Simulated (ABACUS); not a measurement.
**SrN2 under changes of volume**

One of the cells (15.226 Å³/atom); the others are scaled copies at fixed shape and fractional positions:

```
Sr N
1.0
    -1.90552    1.90552    3.14503
     1.90552   -1.90552    3.14503
     1.90552    1.90552   -3.14503
Sr N
1 2
Direct
  0.00000 0.00000 0.00000
  0.40071 0.40071 0.00000
  0.59929 0.59929 0.00000
```

The cell comes from a database or a generator and needn't be the stable form of this composition.

| Quantity | Value |
| --- | --- |
| Program | ABACUS 3.10.1 |
| Functional | PBE |
| Potentials or basis | PseudoDojo NC SR 0.4.1 PBE standard |
| Cutoff | 1143 eV |
| Density cutoff | 4572 eV |
| Basis | plane waves |
| k mesh | 10 × 10 × 10 |
| Occupations | fermi-dirac, width 0.05 eV |
| Spin | no spin polarisation |

```csv
volume (Å³/atom),energy over the lowest point (meV/atom),pressure (GPa),largest force (eV/Å)
14.313,28.39,8.8,1.743
14.617,14.36,6.1,1.222
14.922,5.28,3.6,0.736
15.226,0.64,1.4,0.282
15.531,0.00,-0.6,0.141
15.835,?,?,?
16.140,9.20,-4.0,0.906
```

Task: What does the run at 15.835 Å³/atom give?

Result: Energy over the lowest point 2.97 meV/atom; pressure -2.4 GPa; largest force 0.536 eV/Å.

Worked out: A Birch-Murnaghan fit of order 3 (a polynomial in V^(-2/3)) to the other rows has its minimum at 15.43 Å³/atom with B0 = V·E''(V) = 99 GPa and B' = 4.3 at fixed shape and positions, which overstates the stiffness. It gives 2.97 meV/atom at 15.835 Å³/atom, against the run's 2.97, and -dE/dV = -2.4 GPa, against -2.4.

Energies are extrapolated to zero smearing.

Caveats: forces of over 1 eV/Å show positions far from the minimum, so gaps and moduli don't describe the material at rest (some runs).

Time and hardware: 7 timed runs behind this (PBE equation of state; inputs of 3 atoms) took 16 to 21 s of wall time each (median 17 s), on 4 MPI ranks of AMD EPYC 9R14 (Zen 4). Launch command: `OMP_NUM_THREADS=1 mpirun -np 4 abacus > log`. The hosts were shared, so the times are rough.
